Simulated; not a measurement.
**NbRh (P4/mmm)**

Method: DFT PBEsol, scalar-relativistic, plane waves, PAW.

Plane waves to 420 eV, a k mesh through Γ of 14×14×12 on the computed 2-atom cell and Gaussian smearing (0.10 eV); no spin polarisation.

The structure is relaxed at this level of theory with its symmetry kept. Whether it is the stable form of this composition wasn't checked.

```
Nb Rh
1.0
     2.82744    0.00000    0.00000
     0.00000    2.82744    0.00000
     0.00000    0.00000    3.83415
Nb Rh
1 1
Direct
  0.00000 0.00000 0.00000
  0.50000 0.50000 0.50000
```

**Question.** Formation energy from the elements' standard states (uncorrected)?

**Answer.** -0.424 eV/atom.

**Question.** Density of states at the Fermi level?

**Answer.** 1.61 states/eV per cell.

**Question.** Löwdin character within 0.5 eV of the Fermi level?

**Answer.** Nb 4d 61 %, Rh 4d 27 %, unprojected 4 %.

**Question.** Bulk modulus?

**Answer.** 241 GPa.

**Question.** Its pressure derivative?

**Answer.** 4.4.

**Question.** Bader charges (e)?

**Answer.** Nb (1 in the cell) 0.95, Rh (1 in the cell) -0.95.

Cost: 11 of the runs behind this took 1 to 46 s of wall time each (median 34 s), on 1 to 4 threads of Arm Neoverse V1 (where recorded). Of these: PBEsol single point, 34 s on one thread; PBEsol cell relaxation, 46 s on one thread. This isn't a like-for-like benchmark. Some hosts were shared with other jobs. The program was a development build.
